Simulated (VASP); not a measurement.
The system is TiBr3.

```
Ti Br
1.0
     6.42400    0.00000    0.00000
     3.20732    5.58220    0.00000
     3.19360    1.85874    6.22139
Ti Br
2 6
Direct
  0.33700 0.82550 0.99860
  0.66300 0.17450 0.00140
  0.08110 0.92360 0.75830
  0.91890 0.07640 0.24170
  0.26160 0.41970 0.24320
  0.73840 0.58030 0.75680
  0.57580 0.76320 0.24170
  0.42420 0.23680 0.75830
```

Base run:

- Program: VASP 6.6.1
- Functional: PBEsol
- Potentials or basis: VASP PAW PBE potentials, release 64 (Ti_sv, Br)
- Cutoff: 450 eV
- k mesh: 4 × 4 × 4
- Occupations: gaussian, width 0.05 eV
- Spin: collinear spin, ferromagnetic start
- Starting moments: [1.0, -0.4, 0.0, 0.0, 0.0, 0.0, 0.0, 0.0] μB
- Hubbard terms: Ti d U = 3 eV

Its results: band gap on the k mesh 1.39 eV, indirect (least direct gap 1.43 eV); pressure -0.1 GPa; net moment 2.00 μB per cell; site moments Ti +0.91; Br -0.02, -0.01 μB; largest force 0.392 eV/Å.

Task: After a change of settings the same cell gave: band gap on the k mesh 1.13 eV, indirect (least direct gap 1.20 eV); pressure -0.1 GPa; net moment 2.00 μB per cell; site moments Ti +0.92; Br -0.02, -0.01 μB; largest force 0.286 eV/Å. Which change was it?
A. moments at the start from [1.0, -0.4, 0.0, 0.0, 0.0, 0.0, 0.0, 0.0 to [0.5, -0.5, 0.0, 0.0, 0.0, 0.0, 0.0, 0.0
B. moments at the start from [1.0, -0.4, 0.0, 0.0, 0.0, 0.0, 0.0, 0.0 to [1.0, -1.0, 0.0, 0.0, 0.0, 0.0, 0.0, 0.0
C. further incar settings from ALGO = Normal; EDIFF = 1e-06; NBANDS = 47 to ALGO = All; EDIFF = 1e-06; NBANDS = 47; ISYM = 0; moments at the start from [1.0, -0.4, 0.0, 0.0, 0.0, 0.0, 0.0, 0.0 to [1.0, -1.0, 0.0, 0.0, 0.0, 0.0, 0.0, 0.0
D. moments at the start from [1.0, -0.4, 0.0, 0.0, 0.0, 0.0, 0.0, 0.0 to [1.0, 1.0, 0.0, 0.0, 0.0, 0.0, 0.0, 0.0]

Result: D.

Caveats: the PAW data sets were made with another functional, which shifts forces and pressure a little.

Timing: 9 timed runs behind this (PBEsol+U single point; inputs of 8 atoms) needed 5.5 to 40 min of wall time each (median 25 min), on one MPI rank of Intel Xeon Platinum 8559C (Emerald Rapids). Launch command: `mpirun -np 1 vasp_std > vasp.out`. The hosts were shared with other jobs, which can slow a run.
